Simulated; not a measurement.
## HfTe2: computed properties

These are results of DFT PBE+D3(BJ), scalar-relativistic, plane waves, PAW, not measurements.

Plane waves to 420 eV, a k mesh through Γ of 12×12×6 on the computed 3-atom cell and Gaussian smearing (0.10 eV); no spin polarisation.

The structure is relaxed at this level of theory with its symmetry kept. Whether it is the stable form of this composition wasn't checked.

The structure is trigonal, space group P-3m1 (No. 164). Conventional cell: a = 3.889 Å, b = 3.889 Å, c = 6.569 Å, α = 90.00°, β = 90.00°, γ = 120.00°. Around Hf (site symmetry -3m) lie 6 Te at 2.87 Å. Te (site symmetry 3m) is surrounded by 3 Hf at 2.87 Å.

```json
{
  "Volume per atom": "28.67 Å³",
  "Kohn–Sham band gap": "none (metal)",
  "Density of states at the Fermi level": "0.83 states/eV per cell",
  "Löwdin character within 0.5 eV of the Fermi level": "Hf 5d 55 %, Te 5p 40 %",
  "Bulk modulus": "30 GPa",
  "Its pressure derivative": "8.3",
  "Bader charges (e)": "Hf (1 in the cell) 1.63, Te (2 in the cell) -0.82"
}
```

Spin-orbit coupling is left out, which matters for the bands of heavy elements.

Closed-shell ions balance this formula, so the missing gap can be the error of a semilocal functional.

Wall times with 3 atoms in the input, where recorded: PBE+D3(BJ) cell relaxation, 27 s; PBE+D3(BJ) fixed-volume relaxation (7 runs), 49 to 68 s each; PBE+D3(BJ) single point, 61 s. They ran on one thread of Arm Neoverse V2. This isn't a like-for-like benchmark. The hosts were shared with other jobs. The program was a development build.
